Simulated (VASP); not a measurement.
Runs of VASP 6.6.1 on GdIn3. It takes space group Pm-3m (No. 221, cubic). The conventional cell has a = 4.639 Å, b = 4.639 Å, c = 4.639 Å, α = 90.00°, β = 90.00°, γ = 90.00°. Gd (site symmetry m-3m) is surrounded by 12 In at 3.28 Å. Around In (site symmetry 4/mmm) lie 4 Gd at 3.28 Å and 8 In at 3.28 Å. The cell comes from a database or a generator and needn't be the stable form of this composition.

```csv
level,gap on the mesh (eV),pressure (GPa),moment (μB),relaxed volume (Å³/atom)
revPBE,none,0.0,6.92,(b)
PBE,none,0.0,6.90,25.62
LDA,none,0.0,6.88,(a)
RPBE,none,0.0,6.93,26.55
PBEsol,none,0.0,6.90,23.96
```

Alike in all rows: task relaxation of cell and atoms; potentials or basis VASP PAW PBE potentials, release 64 (Gd, In_d); spin collinear, ferromagnetic start; cell relaxed; k mesh 5 × 5 × 5; cutoff (eV) 600; smearing fermi-dirac 0.05 eV.

Problem. Estimate the missing entries.

Solution. (a) 23.15; (b) 26.24.

Caveats: spin-orbit coupling is left out, which moves the levels of the heavy elements; without U or exact exchange the f levels are misplaced, which can shift volumes; the PAW data sets were made with another functional, which shifts forces and pressure a little (some runs).

A k mesh can miss the band edges, and the runs leave out spin-orbit coupling on Gd, In.

A gap of «none» marks a metal or a gap under the smearing width.

Wall-clock times with 4 atoms in the input: PBE cell relaxation, 7.9 min; LDA cell relaxation, 10 min; PBEsol cell relaxation, 15 min; RPBE cell relaxation, 16 min; revPBE cell relaxation, 17 min. They ran on one MPI rank of Intel Xeon 6975P-C (Granite Rapids). Launch command: `mpirun -np 1 vasp_std > vasp.out`. Each time covers all that its run computed. The hosts were shared, so the times are rough.
